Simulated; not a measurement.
# Two runs on Ac

The cell comes from COD entry 9008458, which wasn't checked; take it as a given geometry. The listed cell was then made from it by scaling, straining or moving an atom.

First run: DFT, PBE, all-electron LAPW, scalar-relativistic.

```yaml
crystal:
  lattice:
    - [0.0, 2.6017520517, 2.6017520517]
    - [2.6017520517, 0.0, 2.6017520517]
    - [2.6017520517, 2.6017520517, 0.0]
  atoms:
    - { symbol: Ac, position: [0.0, 0.0, 0.0] }
kpoints:
  mp_grid: { grid: [11, 11, 11] }
scf:
  occupations: { method: fermi_dirac, width: 0.05 }
hamiltonian:
  xc: pbe
  pseudopotentials: { kind: all_electron, lapw: { basis_error: 0.001 } }
output:
  forces: true
  stress: true
  eigenvalues: true
```

Result: converged; pressure 9.29 GPa; 8 SCF iterations.

No spin–orbit coupling, which matters for the heavy atoms here.

The input is then changed:

```diff
@@ -7,10 +7,12 @@
     - { symbol: Ac, position: [0.0, 0.0, 0.0] }
 kpoints:
-  mp_grid: { grid: [11, 11, 11] }
+  mp_grid: { grid: [14, 14, 14] }
 scf:
   occupations: { method: fermi_dirac, width: 0.05 }
+  mixing: { preconditioner: ldos }
 hamiltonian:
   xc: pbe
   pseudopotentials: { kind: all_electron, lapw: { basis_error: 0.001 } }
+  hubbard: { sites: [{ species: Ac, l: f, u_eff: 1.0 }], double_counting: fll }
 output:
   forces: true
```

(1) Predict the outcome of the changed run.

Answers

(1) It converged; pressure 10.32 GPa; 7 SCF iterations.

Timing: of two timed runs behind this, the shorter took 4 s of wall time and the longer 9 s, on one thread of Intel Xeon Platinum 8488C (Sapphire Rapids). Launch command: `dft run input.yaml --threads 1 --pin off --max-ram 2048MiB --backend cpu --events-out ev --progress --plain --runs-dir out`. The hosts were shared, so the times are rough. The program was a development build.
